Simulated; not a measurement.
## Calculated with an electronic-structure code: Zr₃Sn, settings compared

The command:

```bash
dft run input.yaml --threads 1 --pin off --max-ram 2560MiB --backend cpu --events-out ev --progress --plain --runs-dir out
```

Input:

```yaml
crystal:
  lattice:
    - [5.598554, 0.0, 0.0]
    - [0.0, 5.598554, 0.0]
    - [0.0, 0.0, 5.598554]
  atoms:
    - { symbol: Sn, position: [0.0, 0.0, 0.0] }
    - { symbol: Sn, position: [0.5, 0.5, 0.5] }
    - { symbol: Zr, position: [0.25, 0.0, 0.5] }
    - { symbol: Zr, position: [0.5, 0.75, 0.0] }
    - { symbol: Zr, position: [0.75, 0.0, 0.5] }
    - { symbol: Zr, position: [0.5, 0.25, 0.0] }
    - { symbol: Zr, position: [0.0, 0.5, 0.75] }
    - { symbol: Zr, position: [0.0, 0.5, 0.25] }
  symmetry: { tolerance: 0.0003 }
kpoints:
  mp_grid: { grid: [3, 3, 3], shift: [0, 0, 0] }
magnetization:
  spin_polarized: false
scf:
  occupations: { method: fermi_dirac }
hamiltonian:
  pseudopotentials: { kind: paw }
  xc: pbe
basis:
  ecutwfc: 420
output:
  forces: true
  stress: true
  eigenvalues: true
```

Origin of the cell: a database entry, scaled a little.

The smearing width isn't typed, so it takes its default of 0.1 eV.

Output of this run (shortened):

```
Pseudopotentials: kind: paw
Pseudopotential: Sn, paw, valence charge 14, recommended cutoff 420 eV (normal), Sn.paw
Pseudopotential: Zr, paw, valence charge 12, recommended cutoff 420 eV (normal), Zr.paw
Functional definition: PBE
  exchange = pbe_x(kappa = kappa, mu = beta*pi^2/3)
  correlation = pbe_c(beta = beta)
Crystal: 8 atoms, lattice volume = 175.480 Å³
Basis set: ecut = 420 eV, 3407 PW (Γ), exchange–correlation on 80×80×80 points (8 copies of the dense FFT grid, shifted against one another)
Bands: 60, of which v1, the nominal top of the filled ones, is band 50 counted from 1 (49 counted from 0)
Symmetry: 48 space group operations
Space group: Pm-3n (ITA 223), of the structure as read, at distance tolerance 1.7e-3 Å
k-points: 4 of 27
[… 4 lines left out …]
Initial density: superposition of atomic densities (neutral atoms: chi_scale 0, normalization atom), corrected by the library's trained network
Functional: x = pbe(κ = 0.804, μ = 0.219515), c = pbe(β = 0.066725)
SCF iter   1: F=—  HF=-37154.343582 eV  Δρ=2.56e-3  dr2=1.47e-2
SCF iter   2: F=—  HF=-37154.344512 eV  Δρ=1.45e-3  dr2=3.73e-3
SCF iter   3: F=—  HF=-37154.344381 eV  Δρ=4.10e-4  dr2=3.60e-4
SCF iter   4: F=—  HF=-37154.344357 eV  Δρ=6.36e-5  dr2=3.99e-6
SCF iter   5: F=—  HF=-37154.344283 eV  Δρ=1.94e-5  dr2=5.24e-7
SCF iter   6: F=-37154.344283 eV  HF=-37154.344283 eV  Δρ=4.43e-6  dr2=2.17e-8
SCF 1 converged in 6 iterations: F = -37154.344283 eV  dr2 = 2.17e-8
SCF converged after 6 iterations
Free energy (F): -37154.344283 eV
Harris-Foulkes:  -37154.344283 eV  (|F-HF|=6.68e-9)
Internal energy: -37153.943593 eV  (E = F + TS)
E sigma→0 (E₀):  -37154.143938 eV
Entropy (-TS):   -0.400689 eV (-50.086 meV/atom)
Fermi energy:    14.581756 eV
--- Per-component energies (eV) ---
  E_band       = -578.610688
  E_kinetic    = 2384.918142
  E_local      = -5022.839457  (includes V_loc(G=0)·N_el)
  E_nonlocal   = 421.212587
  E_hartree    = 2093.636482
  E_xc         = -1737.838944
  E_vxc        = -1342.541209  (∫ρ·V_xc dr)
  E_paw        = -26005.660702  (= ΣΔE_a)
  E_vpaw       = -1206.631806  (= ΣTr[D̂ρ^β])
  E_aug_tail   = 0.000150  (compensation charges beyond the density's cutoff)
  E_ewald      = -9287.371850
  E_smearing   = -0.400689  (= −TS)
  Σ components = -37154.344283   (vs F -37154.344283, Δ=0.00e0)
--- Forces (eV/Å), atoms counted from 1 ---
  atom   1  Sn     0.000000     0.000000    -0.000000
  atom   2  Sn     0.000000    -0.000000     0.000000
  atom   3  Zr    -0.000000     0.000000     0.000000
  atom   4  Zr    -0.000000    -0.000000     0.000000
  atom   5  Zr     0.000000    -0.000000     0.000000
  atom   6  Zr     0.000000     0.000000     0.000000
  atom   7  Zr     0.000000     0.000000     0.000000
  atom   8  Zr     0.000000     0.000000     0.000000
  max |Σ_I F_I| component: 1.04e-17 eV/Å
--- Stress (GPa, compression-positive) ---
        3.130861      -0.000000       0.000000
       -0.000000       3.130861       0.000000
        0.000000       0.000000       3.130861
  P = ⅓ Tr σ = 3.1309 GPa (31.309 kbar)
```

The same input was run again with these changes:

1. `hamiltonian.hubbard` default → { sites: [{ species: Zr, l: d, u_eff: 4.0 }], double_counting: fll }
2. `scf.occupations.method` fermi_dirac → cold; `scf.occupations.width` default → 0.05; `scf.convergence.dr2_threshold` default → 1.0e-05
3. `scf.eigensolver.kind` default → davidson; `basis.precision` default → f64; `scf.algorithm` default → density_mixing; `hamiltonian.pseudopotentials` { kind: paw } → { kind: nc, accuracy: standard }
4. `scf.mixing` default → { algorithm: anderson, beta: 0.001, ndim: 1 }; `scf.max_iter` default → 60

```csv
run,end,SCF iterations,P (GPa),max force component (eV/Å),moment (μB),ΔE(σ→0) (meV/atom)
base,converged,6,3.13,0.000,–,0
1,converged,10,8.67,0.000,–,–
2,converged,5,3.14,0.000,–,4.09
3,converged,8,1.96,0.000,–,–
4,converged,36,3.13,0.000,–,0.00
```

Energies are compared only where functional, datasets, charge and starting cell are the same.

Not properties of the system: run 2 (too coarse or loose: `scf.convergence.dr2_threshold` = 1.0e-05).

Caveats of the base run: no moments, though an odd count or open d shells may carry them; the k mesh is coarse if the cell is a metal.

Run 2: the SCF threshold is loose for forces.
Run 3: the cutoff lies below the datasets' advice.

Time of the base run: 1.4 s on 1 thread of AMD EPYC 9R45 96-Core Processor (Zen 5), on a shared host, peak memory 0.53 GiB, from the program's own first density.
